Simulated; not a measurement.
Crystal: Cr.

```xyz
2
Lattice="1.1471 -2.4670 0.0000 1.1471 2.4670 0.0000 0.0000 0.0000 4.0643" Properties=species:S:1:pos:R:3 pbc="T T T"
Cr    1.1471   -1.8282    3.0482
Cr    1.1471    1.8282    1.0161
```

This isn't the form of Cr at room conditions, which is bcc.

Base run:

```yaml
Program: an electronic-structure code
Functional: PBE
Potentials_or_basis: built-in PAW
Cutoff: "420 eV (not typed: the program's choice for these potentials)"
k_mesh: 11 × 11 × 6
Occupations: fermi-dirac, width 0.05 eV
Spin: collinear spin, ferromagnetic start
Starting_moments: "[3.0, 3.0] μB"
Fixed_moment: 6 μB
```

Its results: pressure 63.0 GPa; site moments Cr +2.49 μB; largest force 0.665 eV/Å.

**Question.** After a change of settings the same cell gave: pressure 21.6 GPa; site moments Cr +1.27 μB; largest force 0.419 eV/Å. Which change was it?
A. fixed moment from 6 μB to 1.5 μB; moments at the start from [3.0, 3.0] to [0.75, 0.75]
B. fixed moment from 6 μB to 4.5 μB; moments at the start from [3.0, 3.0] to [2.25, 2.25]
C. fixed moment from 6 μB to 3 μB; moments at the start from [3.0, 3.0] to [1.5, 1.5]
D. fixed moment from 6 μB to 12 μB; moments at the start from [3.0, 3.0] to [6.0, 6.0]

**Answer.** C.

Caveats: the total moment is fixed, so each spin has its own Fermi level; the thresholds are loose for stress; the pressure on the cell as given is tens of GPa (some runs).

Timing: 7 timed runs behind this (PBE single point; inputs of 2 atoms) took 4.9 to 7 s of wall time each (median 5.8 s), on 2 threads of Arm Neoverse V1. Launch command: `dft run input.yaml --threads 2 --pin off --max-ram 5632MiB --backend cpu --events-out ev --progress --plain --runs-dir out`. The hosts were shared, and the program was a development build.
